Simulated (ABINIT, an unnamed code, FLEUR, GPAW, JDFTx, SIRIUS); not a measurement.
**BiTeBr: band gap by level of theory**

```cif
data_structure
_symmetry_space_group_name_H-M 'P 1'
_symmetry_Int_Tables_number 1
_cell_length_a 4.3096
_cell_length_b 4.3096
_cell_length_c 6.8078
_cell_angle_alpha 90.000
_cell_angle_beta 90.000
_cell_angle_gamma 120.000
_cell_volume 109.50
loop_
_atom_site_label
_atom_site_type_symbol
_atom_site_fract_x
_atom_site_fract_y
_atom_site_fract_z
_atom_site_occupancy
Bi1 Bi 0.00000 0.00000 0.00615 1
Te1 Te 0.33333 0.66667 0.26093 1
Br1 Br 0.66667 0.33333 0.73292 1
```

| rung | level | program and potentials | cutoff (eV) | k mesh | core time | chip | band gap (eV) | miss (eV) | notes |
| --- | --- | --- | --- | --- | --- | --- | --- | --- | --- |
| LDA | LDA | unnamed code, all-electron LAPW, scalar-relativistic | - | 7 × 7 × 4 | 53 s | Arm Neoverse V2 | 1.10 | +0.50 | from the band path |
| GGA | PBEsol | unnamed code, all-electron LAPW, scalar-relativistic | - | 7 × 7 × 4 | 54 s | Arm Neoverse V2 | 1.17 | +0.57 | from the band path |
| LDA | LDA | GPAW, the program's PAW data sets (release 1.2.1) made for this functional | 600 | 6 × 6 × 3 | - | - | 1.08 | +0.48 | 9.33 valence electrons an atom on average; from the band path |
| GGA | PBEsol | GPAW, PAW data sets generated for this functional | 600 | 6 × 6 × 3 | - | - | 1.14 | +0.54 | 9.33 valence electrons an atom on average; from the band path |
| GGA | PBEsol | JDFTx, PseudoDojo-SR-PBEsol-0.4.1-standard with smoothed tails | 1088 | 5 × 5 × 3 | - | - | 1.16 | +0.56 | coarse mesh; 12.67 valence electrons an atom on average; from the band path |
| LDA | LDA | ABINIT, JTH PAW LDA v2.0 | 816 | 7 × 7 × 4 | - | - | 1.11 | +0.51 | 9.33 valence electrons an atom on average; from the band path |
| LDA | LDA | SIRIUS, all-electron FP-LAPW, apw+lo standard | - | 7 × 7 × 4 | - | - | 1.11 | +0.51 | from the band path |
| GGA | PBEsol | ABINIT, PseudoDojo NC SR PBEsol v0.4.1 standard | 1088 | 7 × 7 × 4 | - | - | 1.17 | +0.57 | 12.67 valence electrons an atom on average; from the band path |
| GGA | PBEsol | SIRIUS, all-electron FP-LAPW, apw+lo standard | - | 7 × 7 × 4 | - | - | 1.17 | +0.57 | from the band path |
| meta-GGA | r2SCAN | GPAW, GPAW PAW data sets (gpaw-data 1.2.1) | 600 | 6 × 6 × 3 | - | - | 1.51 | +0.91 | potentials made for PBE; 9.33 valence electrons an atom on average; from the band path |
| LDA | LDA | FLEUR, all-electron, FLAPW | - | 7 × 7 × 4 | - | - | 1.10 | +0.50 | from the band path |

Times are single runs on shared hosts, so they are rough; meshes, cutoffs and the tasks' sizes weigh on the time. Task: band structure. All rows: no spin polarisation. Gaps are the least found on the k mesh or the band path, and a mesh can miss the band edges. Meshes differ between rows, which moves values too. All levels ran on this one cell, unrelaxed unless noted. Meshes are those of the run's cell of 3 atoms unless a note names another. Misses use the values as printed. Runs on faulty files, with rough fits or with known faults for this quantity aren't shown. PBE isn't shown for this crystal. No row holds spin-orbit coupling.

By rung: LDA 1.08 to 1.11; GGA 1.14 to 1.17; meta-GGA 1.51; GGA on coarse meshes 1.16 (eV). Measured: 0.6 eV (arxiv:1212.1552). Closest, coarse meshes and atomic bases left aside, is LDA with GPAW, the program's PAW data sets (release 1.2.1) made for this functional (+0.48 eV). The runs are for a static lattice, while measurements hold temperature and zero-point motion; rows without SOC leave out spin-orbit coupling, which moves the band edges where heavy atoms are present.
